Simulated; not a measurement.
## SrCd: levels along high-symmetry lines

```
Sr Cd
1.0
     4.03563    0.00000    0.00000
     0.00000    4.03563    0.00000
     0.00000    0.00000    4.03563
Sr Cd
1 1
Direct
  0.50000 0.50000 0.50000
  0.00000 0.00000 0.00000
```

Atom numbers follow the list: Sr1, Cd2.

The cell is the one relaxed in the Materials Project (mp-30496), not relaxed further here; entries there can be hypothetical.

All numbers below come from DFT, PBE, all-electron LAPW, Dirac equation with spin-orbit coupling.

Numerical set-up: a Γ-centred 9×9×9 k mesh, Fermi–Dirac smearing of 0.05 eV, basis error target 0.5 meV/atom, no spin polarisation.

Points in fractions of the reciprocal vectors of this cell: Γ (0, 0, 0), X (0, 0.5, 0), M (0.5, 0.5, 0), R (0.5, 0.5, 0.5). The path joins them by straight lines in the order Γ–X–M–Γ–R–X–R–M; legs that retrace an earlier one aren't tabulated. Energies are in eV from the Fermi level.

**Question.** Metal or insulator at this level of theory?

**Answer.** No gap opens: metallic or semimetallic.

**Question.** Tabulate bands 43 to 49, counted from the lowest band of the run, along the path.

**Answer.** 
| k (1/Å) | point | band 43 | band 44 | band 45 | band 46 | band 47 | band 48 | band 49 |
| --- | --- | --- | --- | --- | --- | --- | --- | --- |
| 0.00 | Γ | -5.76 | -5.76 | 1.32 | 1.32 | 1.32 | 1.32 | 3.59 |
| 0.16 |  | -5.64 | -5.64 | 1.12 | 1.12 | 1.35 | 1.35 | 3.36 |
| 0.31 |  | -5.31 | -5.31 | 0.39 | 0.39 | 1.44 | 1.44 | 2.94 |
| 0.47 |  | -4.78 | -4.78 | -0.69 | -0.69 | 1.56 | 1.56 | 2.52 |
| 0.62 |  | -4.10 | -4.10 | -1.77 | -1.77 | 1.67 | 1.67 | 2.24 |
| 0.78 | X | -3.61 | -3.61 | -2.41 | -2.41 | 1.71 | 1.71 | 2.15 |
| 0.93 |  | -3.58 | -3.58 | -2.27 | -2.27 | 1.79 | 1.79 | 1.93 |
| 1.09 |  | -3.48 | -3.48 | -1.87 | -1.87 | 1.33 | 1.33 | 1.93 |
| 1.25 |  | -3.34 | -3.34 | -1.26 | -1.26 | 0.66 | 0.66 | 1.90 |
| 1.40 |  | -3.18 | -3.18 | -0.54 | -0.54 | 0.14 | 0.14 | 1.47 |
| 1.56 | M | -3.11 | -3.11 | -0.09 | -0.09 | -0.04 | -0.04 | 1.06 |
| 1.78 |  | -3.31 | -3.31 | -0.52 | -0.52 | 0.04 | 0.04 | 1.75 |
| 2.00 |  | -4.02 | -4.02 | -0.36 | -0.36 | 0.32 | 0.32 | 2.26 |
| 2.22 |  | -4.90 | -4.90 | 0.52 | 0.52 | 0.72 | 0.72 | 2.30 |
| 2.44 |  | -5.53 | -5.53 | 1.11 | 1.11 | 1.24 | 1.24 | 2.85 |
| 2.66 | Γ | -5.76 | -5.76 | 1.32 | 1.32 | 1.32 | 1.32 | 3.59 |
| 2.93 |  | -5.42 | -5.42 | 1.13 | 1.13 | 1.18 | 1.18 | 2.40 |
| 3.20 |  | -4.53 | -4.53 | 0.71 | 0.71 | 0.83 | 0.83 | 1.27 |
| 3.47 |  | -3.40 | -3.40 | 0.06 | 0.06 | 0.20 | 0.20 | 1.24 |
| 3.74 |  | -2.24 | -2.24 | -0.57 | -0.57 | -0.45 | -0.45 | 0.97 |
| 4.01 | R | -0.88 | -0.88 | -0.82 | -0.82 | -0.71 | -0.71 | -0.71 |
| 4.23 |  | -1.98 | -1.98 | -0.70 | -0.70 | -0.54 | -0.54 | 0.72 |
| 4.45 |  | -2.81 | -2.81 | -0.77 | -0.77 | 0.01 | 0.01 | 2.23 |
| 4.67 |  | -3.30 | -3.30 | -1.44 | -1.44 | 0.85 | 0.85 | 2.32 |
| 4.89 |  | -3.54 | -3.54 | -2.14 | -2.14 | 1.75 | 1.75 | 1.87 |
| 5.11 | X | -3.61 | -3.61 | -2.41 | -2.41 | 1.71 | 1.71 | 2.15 |
| 6.21 | R | -0.88 | -0.88 | -0.82 | -0.82 | -0.71 | -0.71 | -0.71 |
| 6.36 |  | -1.66 | -1.66 | -0.76 | -0.76 | -0.65 | -0.65 | 0.28 |
| 6.52 |  | -2.31 | -2.31 | -0.59 | -0.59 | -0.50 | -0.50 | 1.54 |
| 6.68 |  | -2.76 | -2.76 | -0.37 | -0.37 | -0.29 | -0.29 | 1.80 |
| 6.83 |  | -3.03 | -3.03 | -0.17 | -0.17 | -0.11 | -0.11 | 1.25 |
| 6.99 | M | -3.11 | -3.11 | -0.09 | -0.09 | -0.04 | -0.04 | 1.06 |

Run time: the run behind this (2 atoms in its input) took 62 s (wall time) on one thread (processor not recorded). The program was a development build.
